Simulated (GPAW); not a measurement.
## CaGaSiH in GPAW: convergence with density grid spacing (A)

Input of the first run (density grid spacing (A) 0.24); the others differ in this setting and in those tied to it:

The input run.py:

```python
from ase.dft.bandgap import bandgap
from ase.io import read, write
from ase.units import GPa
from gpaw import GPAW, PW, setup_paths

setup_paths.insert(0, '.')

atoms = read('CaGaSiH.xyz')

calc = GPAW(mode=PW(600),
            h=0.24,
            xc='PBEsol',
            kpts={'size': (6, 6, 4), 'gamma': True},
            occupations={'name': 'fermi-dirac', 'width': 0.05},
            nbands=20,
            convergence={'density': 1e-05, 'energy': 1e-05},
            maxiter=100,
            txt='gpaw.txt')
atoms.calc = calc
energy = atoms.get_potential_energy()
forces = atoms.get_forces()
stress = atoms.get_stress()
calc.write('gs.gpw')
write('result.traj', atoms)
print(f'Energy: {energy:.6f} eV')
print('Forces (eV/A):')
print(forces.round(4))
print('Stress (GPa):', (stress / GPa).round(3))
print('Fermi level:', round(calc.get_fermi_level(), 4), 'eV')
print(f'Gap: {bandgap(calc)[0]:.4f} eV, direct: {bandgap(calc, direct=True)[0]:.4f} eV')
```

CaGaSiH.xyz

```xyz
4
Lattice="4.0911000000 0.0000000000 0.0000000000 -2.0455500000 3.5429965294 0.0000000000 0.0000000000 0.0000000000 4.7628000000" Properties=species:S:1:pos:R:3 pbc="T T T"
Ga     0.0000000000      0.0000000000      2.6519270400
Ca    -0.0000000002      2.3619976864      0.0000000000
Si     2.0455500002      1.1809988430      2.0656263600
H      0.0000000000      0.0000000000      4.4055900000
```

Potentials or basis: PAW data sets generated in the run's folder for this functional, pw.

Command:

```console
$ gpaw-setup -f PBEsol Ca Ga H Si
$ OMP_NUM_THREADS=1 python run.py
```

Hardware: 1 thread of Arm Neoverse V1 (shared host).

| density grid spacing (A) | energy less the tightest run, at zero smearing (meV/atom) | SCF cycles | CPU time (s) | peak memory (GiB) |
| --- | --- | --- | --- | --- |
| 0.24 | -0.38 | 11 | 18 | 0.17 |
| 0.2 | -0.24 | 11 | 22 | 0.18 |
| 0.17 | -0.10 | 11 | 26 | 0.18 |
| 0.15 | -0.07 | 11 | 32 | 0.19 |
| 0.13 | -0.03 | 11 | 38 | 0.21 |
| 0.11 | -0.01 | 11 | 73 | 0.25 |
| 0.09 | 0.00 | 11 | 110 | 0.34 |

Against the tightest run, the energy stays within 1 meV/atom from 0.24 on. The tightest run that finished is the yardstick and may itself not be fully converged.
